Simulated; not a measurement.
Runs of the program on CaF2. It takes space group Pmc2_1 (No. 26, orthorhombic). Conventional cell: a = 3.533 Å, b = 4.167 Å, c = 5.978 Å, α = 90.00°, β = 90.00°, γ = 90.00°. Ca (site symmetry m) is surrounded by 7 F at 2.22 to 2.44 Å. F (site symmetry m) is surrounded by 4 Ca at 2.42 to 2.44 Å and 2 F at 2.71 Å. Around F (site symmetry m) lie 3 Ca at 2.22 to 2.31 Å. The cell comes from a database or a generator and needn't be the stable form of this composition.

```csv
task,level,cell,k mesh,cutoff (eV),smearing,points for each segment of the path,level,run kind,gap on the mesh (eV),pressure (GPa),relaxed volume (Å³/atom),largest force (eV/Å)
band structure,LDA,as given,8 × 7 × 5,420,fermi-dirac 0.05 eV,14,-,-,5.96,-7.6,-,0.20
band structure,PBEsol,as given,8 × 7 × 5,420,fermi-dirac 0.05 eV,14,-,-,6.16,-3.6,-,0.11
band structure,r2SCAN,as given,8 × 7 × 5,500,fermi-dirac 0.05 eV,14,-,-,(b),-3.0,-,0.08
band structure,HSE06,as given,6 × 4 × 4,420,fixed,-,hse06,scf,8.42,-,-,0.09
band structure,PBE0,as given,6 × 4 × 4,420,fixed,-,pbe0,scf,9.20,-,-,0.09
relaxation of cell and atoms,PBEsol,relaxed,8 × 7 × 5,420,fermi-dirac 0.05 eV,-,-,-,6.33,0.0,13.96,-
band structure,LDA,as given,8 × 6 × 4,420,fixed,-,lda,scf,5.95,-7.6,-,0.20
relaxation of cell and atoms,LDA,relaxed,8 × 7 × 5,420,fermi-dirac 0.05 eV,-,-,-,(c),0.0,(a),-
```

Alike in all rows: potentials or basis built-in PAW; no spin polarisation.

Question: Fill in the values left out.

Answer: (a) 13.20; (b) 6.95; (c) 6.27.

Caveats: the PAW data sets come from PBE, with cores solved anew for the run's functional, which leaves a small shift of forces and pressure; odd divisions of the mesh miss points on the zone boundary, where band edges often lie, so the gap on the mesh can be too wide (some runs); the plane-wave basis is chosen anew once the cell has moved, so the energies of steps on either side of that aren't comparable (some runs).

A k mesh can miss the band edges.

Not every run made on this cell is shown here.

Wall times with 6 atoms in the input: LDA band structure (2 runs), 5.5 to 37 s each on 1 to 2 threads; PBEsol band structure, 25 s on one thread; PBE0 band structure, 36 s on one NVIDIA H100 GPU, with 2 threads; HSE06 band structure, 44 s on one NVIDIA H100 GPU, with 2 threads; PBEsol cell relaxation, 53 s on one thread; r2SCAN band structure, 64 s on one thread; LDA cell relaxation, 76 s on one thread. They ran on 1 to 2 threads of AMD EPYC 7R13 (Zen 3) or Intel Xeon at 2.3 GHz, plus one NVIDIA H100 GPU for 2 of the runs. Each time covers all that its run computed. The hosts were shared, so the times are rough. The program was a development build.
